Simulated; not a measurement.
Here is an unrelaxed guess for MgTe2.

```
Mg Te
1.0
     6.25160    0.00000    0.00000
    -3.12580    5.41405    0.00000
     0.00000    0.00000    4.94852
Mg Te
2 4
Direct
  0.33333 0.66667 0.50000
  0.66667 0.33333 0.50000
  0.59834 0.00000 0.00000
  0.00000 0.59834 0.00000
  0.40166 0.40166 0.00000
  0.00000 0.00000 0.00000
```

Theory: DFT PBE, scalar-relativistic, plane waves, PAW. Cutoff 420 eV; k points 3×3×4 on the computed 6-atom cell (Γ-centred); Gaussian smearing, width 0.10 eV; no spin polarisation.

Formation energies are uncorrected and refer to the elements' standard structures at the same level.

**Question.** How far from equilibrium is it?

**Answer.** The pressure is 14.8 GPa (the mean over three directions, positive in compression), the largest force is 3.40 eV/Å, and the energy is +0.48 eV/atom against the elements. The shortest distance is 2.51 Å.

**Question.** How much does it gain on relaxing, and where does it end?

**Answer.** Relaxing gains about 0.79 eV/atom (the start's value is from the coarse mesh, so the gain is rough) in 13 ionic steps and ends at −0.32 eV/atom on the finer mesh. The symmetry stays P-62m (No. 189). The volume per atom grows by 16.5 %, from 27.9 to 32.5 Å³. The shortest distance goes from 2.51 Å (Te–Te) to 2.98 Å (Te–Te). The ratio c/a of the conventional cell changes by a factor of 0.69. Conventional cell: a = 7.451 Å, c = 4.059 Å. Around Mg lie 6 Te at 3.05 Å; Te on a site of symmetry m2m is surrounded by 1 Te at 2.98 Å and 4 Mg at 3.05 Å; Te on a site of symmetry -62m is surrounded by 3 Te at 2.98 Å.

The last run used a 6×6×10 mesh (in the run's order of axes) for its 6-atom cell and Gaussian smearing of 0.10 eV. These runs have no spin–orbit coupling, which can matter for Te. The reference form of Te is held partly by dispersion forces, which this level lacks. The relaxation can't lower the symmetry of the start. A structure relaxed within its symmetry needn't be a true minimum. Another cell of MgTe2 relaxed alike, in Pa-3 (a cell as deposited in COD), lies 264 meV/atom lower, so this cell isn't the stable form at this level.

Wall-clock times, where recorded: PBE single point (6 atoms), 5.9 s; PBE cell relaxation (3 runs, 6 to 12 atoms), 62 s to 2.4 min each. They ran on one thread of Arm Neoverse V2. Launch command: `dft run input.yaml --threads 1 --pin off --max-ram 2560MiB --backend cpu --events-out ev --progress --plain --runs-dir out`. This isn't a like-for-like benchmark. The hosts were shared, and the program was a development build.
